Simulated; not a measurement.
# NiPt (P4/mmm): a series of runs

Runs on NiPt. Level: PBEsol. Tasks: single point, equation of state.

All numbers are computed with an electronic-structure code; they aren't measurements. Logs are shortened: lines on timing, memory, paths and dates and some standing lists are left out, and cuts for length are marked.

### Step 1. Starting point

It takes space group P4/mmm (No. 123, tetragonal). Conventional cell: a = 2.710 Å, b = 2.710 Å, c = 3.578 Å, α = 90.00°, β = 90.00°, γ = 90.00°. Pt (site symmetry 4/mmm) has 8 Ni at 2.62 Å and 4 Pt at 2.71 Å as nearest neighbours. Ni (site symmetry 4/mmm) has 8 Pt at 2.62 Å and 4 Ni at 2.71 Å as nearest neighbours.

The cell comes from a database or a generator and needn't be the stable form of this composition.

### Step 2. Single point, PBEsol, collinear spin, ferromagnetic start, 12.35 Å³/atom (volume scaled by 0.94)

Contents of input.yaml:

```yaml
crystal:
  lattice:
    - [2.6546193778, 0.0, 0.0]
    - [0.0, 2.6546193778, 0.0]
    - [0.0, 0.0, 3.5052725645]
  atoms:
    - { symbol: Pt, position: [0.0, 0.0, 0.0] }
    - { symbol: Ni, position: [0.5, 0.5, 0.5], spin: 1.0 }
hamiltonian:
  xc: pbesol
  pseudopotentials: { kind: paw }
magnetization:
  spin_polarized: true
kpoints:
  mp_grid: { grid: [10, 10, 8] }
scf:
  occupations: { method: fermi_dirac, width: 0.05 }
output:
  forces: true
  stress: true
  eigenvalues: true
```

Potentials or basis: built-in PAW.

Command:

```
$ dft run input.yaml --threads 2 --pin off --max-ram 5632MiB --backend cpu --events-out ev --progress --plain --runs-dir out
```

The program printed:

```text
Warning: RAYON_NUM_THREADS=2 ignored (pool sized by the plan → 2); use --threads N
Engine: dft, x86_64-unknown-linux-gnu
Pseudopotentials: kind: paw
Pseudopotential: Pt, paw, valence charge 18, recommended cutoff 420 eV (normal), Pt.paw
Pseudopotential: Ni, paw, valence charge 18, recommended cutoff 420 eV (normal), Ni.paw
Functional definition: PBEsol
  exchange = pbesol_x
  correlation = pbesol_c
Crystal: 2 atoms, lattice volume = 24.702 Å³
Basis set: ecut = 420 eV, 503 PW (Γ), exchange–correlation on 36×36×48 points (8 copies of the dense FFT grid, shifted against one another)
Bands: 23, of which v1, the nominal top of the filled ones, is band 18 counted from 1 (17 counted from 0)
Symmetry: 16 space group operations
Space group: P4/mmm (ITA 123), of the structure as read, at distance tolerance 2.9e-5 Å
Magnetic group: BNS 123.339 (UNI 999), of the structure as read, at distance tolerance 2.9e-5 Å
k-points: 105 of 800
Non-local potential: Pt, projectors of the file, l = 0: 3, l = 1: 2, l = 2: 2, l = 3: 1
Non-local potential: Ni, projectors of the file, l = 0: 3, l = 1: 2, l = 2: 3, l = 3: 1
PAW form: soft (Blöchl's): semilocal exchange-correlation on the pseudo side does not see the compensation charge
PAW frozen core: Pt, regenerated for the run's functional, and the local potential with it (the file was generated under x = pbe(κ = 0.804, μ = 0.2195149727645171), c = pbe(β = 0.06672455060314922))
PAW frozen core: Ni, regenerated for the run's functional, and the local potential with it (the file was generated under x = pbe(κ = 0.804, μ = 0.2195149727645171), c = pbe(β = 0.06672455060314922))
PAW one-centre angular grid: Pt, 590 points (default); XC on 64 Gauss nodes
PAW one-centre angular grid: Ni, 590 points (default); XC on 64 Gauss nodes
Initial density: superposition of atomic densities (chi_scale 0.1, normalization cell)
Starting moments: Σ|m| = 1 μB on 1 of 2 sites
Initial wavefunctions: pseudopotential atomic-orbital guess
Functional: x = pbesol(κ = 0.804, μ = 0.12345679012345678), c = pbesol(β = 0.046)
SCF iter   1: F=—  HF=-18188.138976 eV  |F-HF|=—  |Δ(HF+E_count)|=         —  Δρ=9.01e-2 (↑6.88e-2 ↓9.01e-2)  dr2=4.76e0  dr2_m=6.26e-1  M=0.505 μB ∫|m|=0.520 μB  β_m=0.30  ethr=3.10e-3  ⟨swp⟩=5.4  Hψ=18407  notcnv=0
Mixer restart at iter 1: flushing history
preconditioner: auto → none  [metal: Δε(μ)=0.012 eV  Ē_g=10.327 eV  σ=0.050 eV  W_gap=0.06  n_scr=6 (ndim 8)  ℏωp=33.4 eV  f_vac=0.000  D(μ)=3.34/eV (n_scr^D=48)  sad-step TF]
SCF iter   2: F=—  HF=-18188.355627 eV  |F-HF|=—  |Δ(HF+E_count)|=   2.17e-1  Δρ=6.59e-2 (↑4.24e-2 ↓6.59e-2)  dr2=2.21e0  dr2_m=3.34e-1  M=0.505 μB ∫|m|=0.525 μB  β_m=0.61  ethr=3.10e-3  ⟨swp⟩=2.0  Hψ=7391  notcnv=0  defer=41
SCF iter   3: F=—  HF=-18189.161757 eV  |F-HF|=—  |Δ(HF+E_count)|=   8.06e-1  Δρ=8.39e-2 (↑2.01e-2 ↓8.39e-2)  dr2=1.41e0  dr2_m=4.23e-1  M=1.041 μB ∫|m|=1.081 μB  β_m=0.44  ethr=3.10e-3  ⟨swp⟩=3.2  Hψ=9133  notcnv=0  defer=43
SCF iter   4: F=—  HF=-18188.918959 eV  |F-HF|=—  |Δ(HF+E_count)|=   2.43e-1  Δρ=1.39e-2 (↑1.39e-2 ↓8.38e-3)  dr2=1.67e-2  dr2_m=2.41e-2  M=0.788 μB ∫|m|=0.822 μB  β_m=0.50  ethr=3.10e-3  ⟨swp⟩=2.1  Hψ=7709  notcnv=0  defer=54
SCF iter   5: F=—  HF=-18188.937426 eV  |F-HF|=—  |Δ(HF+E_count)|=   1.85e-2  Δρ=1.67e-2 (↑1.19e-2 ↓1.67e-2)  dr2=3.09e-2  dr2_m=4.11e-2  M=0.927 μB ∫|m|=0.969 μB  β_m=0.50  ethr=4.65e-5  ⟨swp⟩=2.3  Hψ=8099  notcnv=0  defer=54
SCF iter   6: F=—  HF=-18188.927726 eV  |F-HF|=—  |Δ(HF+E_count)|=         —  Δρ=4.52e-3 (↑1.43e-3 ↓4.52e-3)  dr2=2.66e-3  dr2_m=1.65e-3  M=1.006 μB ∫|m|=1.067 μB  β_m=0.50  ethr=4.65e-5  ⟨swp⟩=2.3  Hψ=8151  notcnv=0  defer=54
Mixer restart at iter 6: flushing history
SCF iter   7: F=—  HF=-18188.934662 eV  |F-HF|=—  |Δ(HF+E_count)|=   6.94e-3  Δρ=2.53e-3 (↑2.53e-3 ↓9.38e-4)  dr2=7.23e-4  dr2_m=4.76e-4  M=1.007 μB ∫|m|=1.069 μB  β_m=0.51  ethr=7.40e-6  ⟨swp⟩=2.2  Hψ=9718  notcnv=0  defer=56
SCF iter   8: F=—  HF=-18188.935302 eV  |F-HF|=—  |Δ(HF+E_count)|=   6.40e-4  Δρ=6.96e-3 (↑9.24e-4 ↓6.96e-3)  dr2=9.11e-3  dr2_m=3.01e-3  M=0.976 μB ∫|m|=1.037 μB  β_m=0.22  ethr=2.01e-6  ⟨swp⟩=2.0  Hψ=9948  notcnv=0  defer=54  recentre
SCF iter   9: F=—  HF=-18188.935273 eV  |F-HF|=—  |Δ(HF+E_count)|=   2.88e-5  Δρ=1.99e-3 (↑1.40e-3 ↓1.99e-3)  dr2=1.19e-4  dr2_m=6.38e-4  M=0.995 μB ∫|m|=1.057 μB  β_m=0.46  ethr=2.01e-6  ⟨swp⟩=2.0  Hψ=9489  notcnv=0  defer=55
SCF iter  10: F=—  HF=-18188.936442 eV  |F-HF|=—  |Δ(HF+E_count)|=   1.17e-3  Δρ=1.28e-3 (↑1.28e-3 ↓1.14e-3)  dr2=2.89e-5  dr2_m=3.21e-4  M=0.984 μB ∫|m|=1.046 μB  β_m=0.69  ethr=3.32e-7  ⟨swp⟩=2.0  Hψ=7551  notcnv=0  defer=56
SCF iter  11: F=—  HF=-18188.936825 eV  |F-HF|=—  |Δ(HF+E_count)|=   3.83e-4  Δρ=2.76e-4 (↑1.91e-4 ↓2.76e-4)  dr2=3.48e-5  dr2_m=6.87e-6  M=0.970 μB ∫|m|=1.031 μB  β_m=0.64  ethr=8.02e-8  ⟨swp⟩=2.2  Hψ=8111  notcnv=0  defer=56
SCF iter  12: F=—  HF=-18188.936850 eV  |F-HF|=—  |Δ(HF+E_count)|=   2.46e-5  Δρ=2.29e-4 (↑1.33e-4 ↓2.29e-4)  dr2=6.39e-6  dr2_m=6.68e-6  M=0.968 μB ∫|m|=1.029 μB  β_m=0.76  ethr=8.02e-8  ⟨swp⟩=2.0  Hψ=6884  notcnv=0  defer=56
SCF iter  13: F=—  HF=-18188.936851 eV  |F-HF|=—  |Δ(HF+E_count)|=   1.39e-6  Δρ=3.96e-5 (↑1.97e-5 ↓3.96e-5)  dr2=3.67e-7  dr2_m=1.29e-7  M=0.967 μB ∫|m|=1.028 μB  β_m=0.86  ethr=1.77e-8  ⟨swp⟩=2.1  Hψ=6294  notcnv=0  defer=56
SCF iter  14: F=—  HF=-18188.936851 eV  |F-HF|=—  |Δ(HF+E_count)|=   1.89e-8  Δρ=3.89e-6 (↑3.58e-6 ↓3.89e-6)  dr2=1.71e-9  dr2_m=2.92e-9  M=0.967 μB ∫|m|=1.028 μB  β_m=0.80  ethr=1.02e-9  ⟨swp⟩=2.3  Hψ=6635  notcnv=0  defer=56
SCF iter  15: F=-18188.936851 eV  HF=-18188.936851 eV  |F-HF|=2.51e-10  |Δ(HF+E_count)|=  4.55e-10  Δρ=1.08e-6 (↑1.08e-6 ↓6.41e-7)  dr2=2.98e-10  dr2_m=1.17e-10  M=0.967 μB ∫|m|=1.028 μB  ethr=4.74e-12  ⟨swp⟩=2.9  Hψ=15107  notcnv=0
SCF 1 converged in 15 iterations: F = -18188.936851 eV  dr2 = 2.98e-10
SCF converged after 15 iterations
Magnetization: 0.9674 μB (18.4837 up, 17.5163 down)
Absolute magnetization: 1.0286 μB (∫|ρ↑−ρ↓|, with the PAW one-centre terms)
Spin contamination: 0.0072 ħ² per cell (⟨S²⟩ above its minimum at these occupations)
Per-site moments (μB) at R_I (Å): [(0.32339310364552454, 1.0593491485524484), (0.6651251487963004, 1.0593491485524484)]
Free energy (F): -18188.936851 eV
Harris-Foulkes:  -18188.936851 eV  (|F-HF|=2.51e-10)
Internal energy: -18188.910706 eV  (E = F + TS)
E sigma→0 (E₀):  -18188.923778 eV
Entropy (-TS):   -0.026145 eV (-13.072 meV/atom)
Fermi energy:    22.398382 eV
--- Per-component energies (eV) ---
  E_band       = -358.110145
  E_kinetic    = 923.590757
  E_local      = -4839.289000  (includes V_loc(G=0)·N_el)
  E_nonlocal   = 840.824808
  E_hartree    = 1973.568074
  E_xc         = -346.345987
  E_vxc        = -413.761776  (∫ρ·V_xc dr)
  E_paw        = -10912.422338  (= ΣΔE_a)
  E_vpaw       = -816.612186  (= ΣTr[D̂ρ^β])
  E_aug_tail   = 0.000662  (compensation charges beyond the density's cutoff)
  E_ewald      = -5829.321951
  E_core_change = 0.484270  (= ΣΔE_core)
  E_smearing   = -0.026145  (= −TS)
  E_closure    = -0.000000  (closes the sum)
  Σ components = -18188.936851   (vs F -18188.936851, Δ=0.00e0)
--- Forces (eV/Å), atoms counted from 1 ---
  atom   1  Pt    -0.00000000    -0.00000000     0.00000000
  atom   2  Ni     0.00000000     0.00000000     0.00000000
  max |Σ_I F_I| component: 1.22e-29 eV/Å
--- Stress (GPa, compression-positive) ---
       11.111504       0.000000       0.000000
        0.000000      11.111504       0.000000
        0.000000       0.000000      10.277816
  P = ⅓ Tr σ = 10.8336 GPa (108.336 kbar)
--- Band table (eV; the first three rows and the last of 210) ---
  k-point 0 ↑: bands = ["-80.8741", "-76.4105", "-41.4668", "-41.3597", "-41.3597", "-30.5692", "-30.4557", "-30.4557", "12.0639", "15.7252", "15.7802", "19.0595", "19.0595", "20.0168", "20.6385", "21.2667", "22.2584", "22.4067", "22.4067", "25.3725", "33.9477", "34.3709", "34.3709"]
  k-point 1 ↑: bands = ["-80.8740", "-76.4105", "-41.4668", "-41.3596", "-41.3596", "-30.5722", "-30.4558", "-30.4558", "12.2835", "15.7842", "15.8757", "19.1374", "19.1374", "19.9204", "20.6881", "21.1766", "22.1913", "22.1913", "22.2001", "24.3958", "34.8452", "34.8452", "35.1448"]
  k-point 2 ↑: bands = ["-80.8739", "-76.4105", "-41.4666", "-41.3595", "-41.3595", "-30.5796", "-30.4559", "-30.4559", "12.8937", "15.9379", "16.1189", "19.3711", "19.3711", "19.6773", "20.8269", "20.9323", "21.6502", "21.6502", "22.0405", "22.4794", "36.1404", "36.1404", "37.4954"]
  k-point 104 ↓: bands = ["-80.0494", "-76.1764", "-40.6452", "-40.6274", "-40.6274", "-30.5891", "-30.5891", "-30.2701", "15.8633", "17.2049", "17.2049", "19.3710", "19.9435", "19.9435", "21.1492", "21.4217", "22.3678", "23.5794", "30.0387", "30.0881", "30.0881", "31.4580", "32.0117"]
```

It took 44 s on 2 threads of Intel Xeon at 2.50GHz (Skylake/Cascade Lake), shared host; peak memory 0.42 GiB.

What came out:

```
Free energy            : -18188.9369 eV
Pressure               : 10.8 GPa
Band gap on the k mesh : none (metal or under the smearing width)
Net moment             : 0.97 μB per cell
Absolute moment        : 1.03 μB per cell
Site moments           : Pt +0.32; Ni +0.67 μB
```

Caveat: the PAW data sets come from PBE, with cores solved anew for the run's functional, which leaves a small shift of forces and pressure.

### Step 3. Single point, PBEsol, collinear spin, ferromagnetic start, 12.61 Å³/atom (volume scaled by 0.96)

input.yaml: that of step 2 with these lines changed.

```diff
@@ -2,5 +2,5 @@
   lattice:
-    - [2.6546193778, 0.0, 0.0]
-    - [0.0, 2.6546193778, 0.0]
-    - [0.0, 0.0, 3.5052725645]
+    - [2.6733144964, 0.0, 0.0]
+    - [0.0, 2.6733144964, 0.0]
+    - [0.0, 0.0, 3.5299583959]
   atoms:
```

Potentials or basis: built-in PAW.

Command:

```
$ dft run input.yaml --threads 2 --pin off --max-ram 5632MiB --backend cpu --events-out ev --progress --plain --runs-dir out
```

Run time: 40 s. Hardware: 2 threads of Intel Xeon at 2.50GHz (Skylake/Cascade Lake), shared host; peak memory 0.43 GiB.

It converged, with:

```yaml
Free_energy: -18188.9623 eV
Pressure: 4.8 GPa
Band_gap_on_the_k_mesh: none (metal or under the smearing width)
Net_moment: 1.03 μB per cell
Absolute_moment: 1.10 μB per cell
Site_moments: Pt +0.34; Ni +0.71 μB
```

Caveat: the PAW data sets come from PBE, with cores solved anew for the run's functional, which leaves a small shift of forces and pressure.

### Step 4. Single point, PBEsol, collinear spin, ferromagnetic start, 12.88 Å³/atom (volume scaled by 0.98)

input.yaml: that of step 3 with these lines changed.

```diff
@@ -2,5 +2,5 @@
   lattice:
-    - [2.6733144964, 0.0, 0.0]
-    - [0.0, 2.6733144964, 0.0]
-    - [0.0, 0.0, 3.5299583959]
+    - [2.6917517307, 0.0, 0.0]
+    - [0.0, 2.6917517307, 0.0]
+    - [0.0, 0.0, 3.5543037059]
   atoms:
```

Command:

```
$ dft run input.yaml --threads 2 --pin off --max-ram 5632MiB --backend cpu --events-out ev --progress --plain --runs-dir out
```

Run time: 42 s. Hardware: 2 threads of Intel Xeon at 2.50GHz (Skylake/Cascade Lake), shared host; peak memory 0.43 GiB.

It converged, with:

```yaml
Free_energy: -18188.9691 eV
Pressure: -0.6 GPa
Band_gap_on_the_k_mesh: none (metal or under the smearing width)
Net_moment: 1.07 μB per cell
Absolute_moment: 1.14 μB per cell
Site_moments: Pt +0.36; Ni +0.74 μB
```

Caveat: the PAW data sets come from PBE, with cores solved anew for the run's functional, which leaves a small shift of forces and pressure.

### Step 5. Single point, PBEsol, collinear spin, ferromagnetic start, 13.14 Å³/atom

input.yaml: that of step 4 with these lines changed.

```diff
@@ -2,5 +2,5 @@
   lattice:
-    - [2.6917517307, 0.0, 0.0]
-    - [0.0, 2.6917517307, 0.0]
-    - [0.0, 0.0, 3.5543037059]
+    - [2.7099397941, 0.0, 0.0]
+    - [0.0, 2.7099397941, 0.0]
+    - [0.0, 0.0, 3.57832]
   atoms:
```

Command:

```
$ dft run input.yaml --threads 2 --pin off --max-ram 5632MiB --backend cpu --events-out ev --progress --plain --runs-dir out
```

Run time: 40 s. Hardware: 2 threads of Intel Xeon at 2.50GHz (Skylake/Cascade Lake), shared host; peak memory 0.43 GiB.

The run converged. Its results:

- Free energy: -18188.9591 eV
- Pressure: -5.4 GPa
- Band gap on the k mesh: none (metal or under the smearing width)
- Net moment: 1.10 μB per cell
- Absolute moment: 1.18 μB per cell
- Site moments: Pt +0.36; Ni +0.76 μB

Caveat: the PAW data sets come from PBE, with cores solved anew for the run's functional, which leaves a small shift of forces and pressure.

### Step 6. Single point, PBEsol, collinear spin, ferromagnetic start, 13.40 Å³/atom (volume scaled by 1.02)

input.yaml: that of step 5 with these lines changed.

```diff
@@ -2,5 +2,5 @@
   lattice:
-    - [2.7099397941, 0.0, 0.0]
-    - [0.0, 2.7099397941, 0.0]
-    - [0.0, 0.0, 3.57832]
+    - [2.7278869383, 0.0, 0.0]
+    - [0.0, 2.7278869383, 0.0]
+    - [0.0, 0.0, 3.6020181741]
   atoms:
```

Potentials or basis: built-in PAW.

Command:

```
$ dft run input.yaml --threads 2 --pin off --max-ram 5632MiB --backend cpu --events-out ev --progress --plain --runs-dir out
```

Wall time 45 s (2 threads of Intel Xeon at 2.50GHz (Skylake/Cascade Lake), shared host); peak memory 0.43 GiB.

The run converged. Its results:

```yaml
Free_energy: -18188.9343 eV
Pressure: -9.6 GPa
Band_gap_on_the_k_mesh: none (metal or under the smearing width)
Net_moment: 1.12 μB per cell
Absolute_moment: 1.20 μB per cell
Site_moments: Pt +0.37; Ni +0.78 μB
```

Caveat: the PAW data sets come from PBE, with cores solved anew for the run's functional, which leaves a small shift of forces and pressure.

### Step 7. Single point, PBEsol, collinear spin, ferromagnetic start, 13.66 Å³/atom (volume scaled by 1.04)

input.yaml: that of step 6 with these lines changed.

```diff
@@ -2,5 +2,5 @@
   lattice:
-    - [2.7278869383, 0.0, 0.0]
-    - [0.0, 2.7278869383, 0.0]
-    - [0.0, 0.0, 3.6020181741]
+    - [2.7456009862, 0.0, 0.0]
+    - [0.0, 2.7456009862, 0.0]
+    - [0.0, 0.0, 3.6254085579]
   atoms:
```

Command:

```
$ dft run input.yaml --threads 2 --pin off --max-ram 5632MiB --backend cpu --events-out ev --progress --plain --runs-dir out
```

It took 49 s on 2 threads of Intel Xeon at 2.50GHz (Skylake/Cascade Lake), shared host; peak memory 0.44 GiB.

It converged, with:

```
Free energy            : -18188.8965 eV
Pressure               : -13.4 GPa
Band gap on the k mesh : none (metal or under the smearing width)
Net moment             : 1.13 μB per cell
Absolute moment        : 1.22 μB per cell
Site moments           : Pt +0.37; Ni +0.80 μB
```

Caveat: the PAW data sets come from PBE, with cores solved anew for the run's functional, which leaves a small shift of forces and pressure.

### Step 8. Single point, PBEsol, collinear spin, ferromagnetic start, 13.93 Å³/atom (volume scaled by 1.06)

input.yaml: that of step 7 with these lines changed.

```diff
@@ -2,5 +2,5 @@
   lattice:
-    - [2.7456009862, 0.0, 0.0]
-    - [0.0, 2.7456009862, 0.0]
-    - [0.0, 0.0, 3.6254085579]
+    - [2.7630893621, 0.0, 0.0]
+    - [0.0, 2.7630893621, 0.0]
+    - [0.0, 0.0, 3.6485009547]
   atoms:
```

Command:

```
$ dft run input.yaml --threads 2 --pin off --max-ram 5632MiB --backend cpu --events-out ev --progress --plain --runs-dir out
```

Run time: 47 s. Hardware: 2 threads of Intel Xeon at 2.50GHz (Skylake/Cascade Lake), shared host; peak memory 0.44 GiB.

Results (log left out):

| Item | Value |
| --- | --- |
| Free energy | -18188.8471 eV |
| Pressure | -16.7 GPa |
| Band gap on the k mesh | none (metal or under the smearing width) |
| Net moment | 1.15 μB per cell |
| Absolute moment | 1.24 μB per cell |
| Site moments | Pt +0.37; Ni +0.82 μB |

Caveat: the PAW data sets come from PBE, with cores solved anew for the run's functional, which leaves a small shift of forces and pressure.

### Step 9. Equation of state, PBEsol, collinear spin, ferromagnetic start

Potentials or basis: built-in PAW.

No new run: the results of the series are fitted here.

What came out:

```yaml
Equilibrium_volume: 12.85 Å³/atom
Bulk_modulus_at_fixed_shape_and_positions: 252 GPa
Pressure_derivative_of_the_bulk_modulus: 4.9
```

Energy against volume, from the lowest point:
```csv
volume (Å³/atom),energy (meV/atom)
12.351,16.10
12.614,3.37
12.876,0.00
13.139,4.98
13.402,17.37
13.665,36.29
13.928,60.97
```

Caveat: the cell was scaled at fixed shape and fractional positions, which overstates the stiffness of a crystal with free parameters, most of all of layers and chains.
